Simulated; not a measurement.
Geometry optimisation: input, command and trajectory.

```yaml
crystal:
  lattice:
    - [-2.0981998965, 2.0981998965, 4.9869687356]
    - [2.0981998965, -2.0981998965, 4.9869687356]
    - [2.0981998965, 2.0981998965, -4.9869687356]
  atoms:
    - { symbol: Ca, position: [0.0, 0.0, 0.0] }
    - { symbol: Ge, position: [0.3785150052, 0.3785150052, 0.0] }
    - { symbol: Ge, position: [0.6214849948, 0.6214849948, 0.0] }
    - { symbol: Pd, position: [0.75, 0.25, 0.5] }
    - { symbol: Pd, position: [0.25, 0.75, 0.5] }
basis:
  ecutwfc: 420
kpoints:
  mp_grid: { grid: [12, 12, 12] }
hamiltonian:
  xc: pbe
scf:
  occupations: { method: gaussian, width: 0.1 }
output:
  forces: true
  stress: true
  eigenvalues: true
relax:
  adjacent_minimum: "off"
  f_tol: 0.01
  max_steps: 30
  cell: { stress_tol: 0.1, fix: [volume] }
```

```bash
dft run input.yaml --threads 1 --pin off --max-ram 2560MiB --backend cpu --events-out ev --progress --plain --runs-dir out
```

Level of theory: DFT PBE, scalar-relativistic, plane waves, PAW.

The volume is held at 0.91 times that of the relaxed cell.

Of 5 frames 4 are shown, positions in Å and forces in eV/Å; the SCF threshold varies from step to step. Steps run on the plane waves of an earlier cell, with a Pulay correction in the pressure. The basis is chosen afresh for the last frame, the zero of the energies, and at times for earlier ones too; energy and pressure step there, also at an unchanged geometry.

```xyz
5
Lattice="-2.0982 2.0982 4.9870 2.0982 -2.0982 4.9870 2.0982 2.0982 -4.9870" Properties=species:S:1:pos:R:3:forces:R:3 pbc="T T T" step=1 free_energy_over_end_meV_per_atom=0.80 pressure_GPa=10.45
Ca    0.0000    0.0000    0.0000    0.0000    0.0000    0.0000
Ge    0.0000    0.0000    3.7753    0.0000    0.0000    0.1950
Ge    0.0000    0.0000    6.1987    0.0000    0.0000   -0.1950
Pd    0.0000    2.0982    2.4935    0.0000    0.0000    0.0000
Pd    2.0982    0.0000    2.4935    0.0000    0.0000    0.0000
5
Lattice="-2.0947 2.0947 5.0038 2.0947 -2.0947 5.0038 2.0947 2.0947 -5.0038" Properties=species:S:1:pos:R:3:forces:R:3 pbc="T T T" step=2 free_energy_over_end_meV_per_atom=0.23 pressure_GPa=10.22
Ca    0.0000    0.0000    0.0000    0.0000    0.0000    0.0000
Ge    0.0000    0.0000    3.7976    0.0000    0.0000    0.0708
Ge    0.0000    0.0000    6.2100    0.0000    0.0000   -0.0708
Pd    0.0000    2.0947    2.5019    0.0000    0.0000    0.0000
Pd    2.0947    0.0000    2.5019    0.0000    0.0000    0.0000
5
Lattice="-2.0881 2.0881 5.0354 2.0881 -2.0881 5.0354 2.0881 2.0881 -5.0354" Properties=species:S:1:pos:R:3:forces:R:3 pbc="T T T" step=3 free_energy_over_end_meV_per_atom=0.00 pressure_GPa=9.98
Ca    0.0000    0.0000    0.0000    0.0000    0.0000    0.0000
Ge    0.0000    0.0000    3.8317    0.0000    0.0000   -0.0122
Ge    0.0000    0.0000    6.2392    0.0000    0.0000    0.0122
Pd    0.0000    2.0881    2.5177    0.0000    0.0000    0.0000
Pd    2.0881    0.0000    2.5177    0.0000    0.0000    0.0000
5
Lattice="-2.0878 2.0878 5.0368 2.0878 -2.0878 5.0368 2.0878 2.0878 -5.0368" Properties=species:S:1:pos:R:3:forces:R:3 pbc="T T T" step=5 free_energy_over_end_meV_per_atom=0.00 pressure_GPa=9.99
Ca    0.0000    0.0000    0.0000    0.0000    0.0000    0.0000
Ge    0.0000    0.0000    3.8324    0.0000    0.0000   -0.0015
Ge    0.0000    0.0000    6.2412    0.0000    0.0000    0.0015
Pd    0.0000    2.0878    2.5184    0.0000    0.0000    0.0000
Pd    2.0878    0.0000    2.5184    0.0000    0.0000    0.0000
```

The run took 3.2 min on 1 thread of Arm Neoverse V1, on a shared host, peak memory 0.72 GiB.